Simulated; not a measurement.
ZnF2 with Rb replacing Zn — gradients around a point defect

Defect: Rb replacing Zn, cell charge -1, 36 atoms; a supercell of ZnF2 (rutile type, P4_2/mnm) built from a computed structure from the Materials Project (it need not be an observed phase), with the ions relaxed around the defect (PBE).

```cif
data_RbZn11F24
_symmetry_space_group_name_H-M 'Pmmm'
_symmetry_Int_Tables_number 47
_cell_length_a 6.6510
_cell_length_b 6.6510
_cell_length_c 9.3987
_cell_angle_alpha 90.000
_cell_angle_beta 90.000
_cell_angle_gamma 90.000
loop_
_atom_site_label
_atom_site_type_symbol
_atom_site_symmetry_multiplicity
_atom_site_Wyckoff_symbol
_atom_site_fract_x
_atom_site_fract_y
_atom_site_fract_z
Rb Rb 1 b 0.5000 0.0000 0.0000
Zn2 Zn 2 s 0.5000 0.0000 0.3409
Zn4 Zn 1 e 0.0000 0.5000 0.0000
Zn5 Zn 2 r 0.0000 0.5000 0.3352
Zn7 Zn 2 q 0.0000 0.0000 0.8283
Zn9 Zn 1 c 0.0000 0.0000 0.5000
Zn10 Zn 2 t 0.5000 0.5000 0.8291
Zn12 Zn 1 h 0.5000 0.5000 0.5000
F13 F 4 w 0.7219 0.0000 0.7921
F15 F 2 j 0.6992 0.0000 0.5000
F16 F 4 x 0.1932 0.5000 0.8322
F18 F 2 l 0.2004 0.5000 0.5000
F19 F 2 o 0.5000 0.6647 0.0000
F20 F 4 v 0.5000 0.6947 0.3355
F22 F 2 m 0.0000 0.1945 0.0000
F23 F 4 u 0.0000 0.2053 0.3425
```

One atom of each set is listed.

All values are calculated (DFT, PBE, plane waves and PAW, scalar-relativistic, 420 eV cutoff, Γ-centred 3×3×2 k-points, Fermi–Dirac smearing 0.01 eV, cell charge -1), not measured.

Conventions: |V_zz| ≥ |V_yy| ≥ |V_xx|, η = (V_xx − V_yy)/V_zz, C_Q = eQV_zz/h.

Moments used: Q(85Rb) = 276.0 mb; Q(67Zn) = 122.0 mb. A dash for C_Q marks nuclei without such a moment.

The last gradient column comes from a run on the pure host: its own cell of 6 atoms at the same lattice, PBE, 7×7×11 k-points, ions relaxed with PBE. Small differences can come from the two k-meshes. Its pressure is 6 GPa.

Question: List the sites by distance from the defect with their parameters.

Answer: The run is not spin-polarised.

```
site  atoms alike  distance (Å)  V_zz (10²¹ V/m²)     η  C_Q (MHz)  V_zz (η) in the pure host
  Rb            1          0.00            -13.26  0.64      -88.5             Zn 2.11 (0.03)
 F19            2          2.23             10.39  0.24          –               -8.97 (0.42)
 F13            4          2.45             12.67  0.01          –               -8.97 (0.42)
 Zn2            2          3.20             -2.55  0.77      -7.53                2.11 (0.03)
 F22            2          3.57             -8.15  0.40          –               -8.97 (0.42)
Zn10            2          3.69             -4.35  0.09      -12.8                2.11 (0.03)
 Zn9            1          5.76              0.47  0.04       1.38                2.11 (0.03)
 F18            2          6.09             -8.84  0.52          –               -8.97 (0.42)
```

The nearest sites are listed, then the nearest (where missing) and the farthest of each element: 8 of 16 sites, with |V_zz| up to 9.03 on the others.

Against the pure host, among the host's own atoms, the gradient tensor moves most on F19 at 2.23 Å, by 12.80 along its most changed direction (V_zz from -8.97 to 10.39, now along another axis); on F18, the farthest listed (6.09 Å), it moves by 0.48. On F19, F13 and Zn10 the largest value lies along another axis than in the host, so the two V_zz can't be compared directly. On Zn2 the defect's part outweighs the host's, and V_zz turns sign along the same axis.

The impurity has 6 F at 2.23–2.45 Å.

The defect repeats with the cell of 36 atoms, so it feels its images. F22, Zn10, Zn9 and F18 lie about as near to a second image as to the first, so V_zz and η there (zeros too) aren't those beside a lone defect. The relaxation keeps the site symmetry mmm of the start, so the impurity can't leave its site; a start off the site could end lower. A uniform background compensates the cell's charge. Without spin–orbit coupling (the program notes it for Rb) the gradients can shift by some per cent, and by up to a factor of two, as the program warns. The cell keeps the host's lattice, and with the defect in it the PBE pressure is 14 GPa (in a charged cell this depends on the convention for the mean potential).

Cost: of two timed runs behind this (inputs of 6 to 36 atoms), the shorter took 10 s of wall time and the longer 4.9 min, on one thread of Arm Neoverse V1 or Arm Neoverse V2. Launch command: `dft run input.yaml --threads 1 --pin off --max-ram 3072MiB --backend cpu --events-out ev --progress --plain --runs-dir out`. The machines were shared, so the times are rough. The program was a development build.
